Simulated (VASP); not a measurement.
SrSi3Au:

```
CELL_PARAMETERS angstrom
-2.21381 2.21381 4.95485
2.21381 -2.21381 4.95485
2.21381 2.21381 -4.95485
ATOMIC_POSITIONS crystal
Au 0.63324 0.63324 0.00000
Sr 0.99907 0.99907 0.00000
Si 0.75583 0.25583 0.50000
Si 0.25583 0.75583 0.50000
Si 0.37854 0.37854 0.00000
```

The cell is a database's computed one.

* Program: VASP 6.6.1
* Task: relaxation of cell and atoms
* Functional: AM05
* Potentials or basis: VASP PAW PBE potentials, release 64 (Au, Sr_sv, Si)
* Cutoff: 600 eV
* k mesh: 9 × 9 × 9
* Occupations: fermi-dirac, width 0.05 eV
* Spin: no spin polarisation

At the start: pressure -2.2 GPa; volume 19.43 Å³/atom.

**Question.** Where does the relaxation end?

**Answer.** Over 6 steps the energy falls by 4.2 meV/atom and the volume is 18.94 Å³/atom (-2.5 %); space group I4mm (No. 107, to 0.05 Å).

Step by step:
| step | energy change (eV) | largest force (eV/Å) | pressure (GPa) | volume (Å³) |
| --- | --- | --- | --- | --- |
| 1 | 0.0000 | 0.1497 | -2.25 | 97.13 |
| 2 | -0.0131 | 0.1458 | 1.43 | 93.36 |
| 3 | -0.0187 | 0.1391 | 0.05 | 94.65 |
| 4 | -0.0199 | 0.0694 | 0.05 | 94.65 |
| 5 | -0.0206 | 0.0392 | 0.02 | 94.64 |
| 6 | -0.0209 | 0.0180 | -0.03 | 94.68 |

Final structure:
```
Au Sr Si
1.0
    -2.18772    2.18772    4.94540
     2.18772   -2.18772    4.94540
     2.18772    2.18772   -4.94540
Au Sr Si
1 1 3
Direct
  0.63213 0.63213 0.00000
  0.99853 0.99853 0.00000
  0.75558 0.25558 0.50000
  0.25558 0.75558 0.50000
  0.38069 0.38069 0.00000
```

Caveat: the PAW data sets were made with another functional, which shifts forces and pressure a little.

Time and hardware: the AM05 cell relaxation behind this (5 atoms in its input) took 7.1 min (wall time) on one MPI rank of Intel Xeon 6975P-C (Granite Rapids). Launch command: `mpirun -np 1 vasp_std > vasp.out`. The host was shared, so the time is rough.
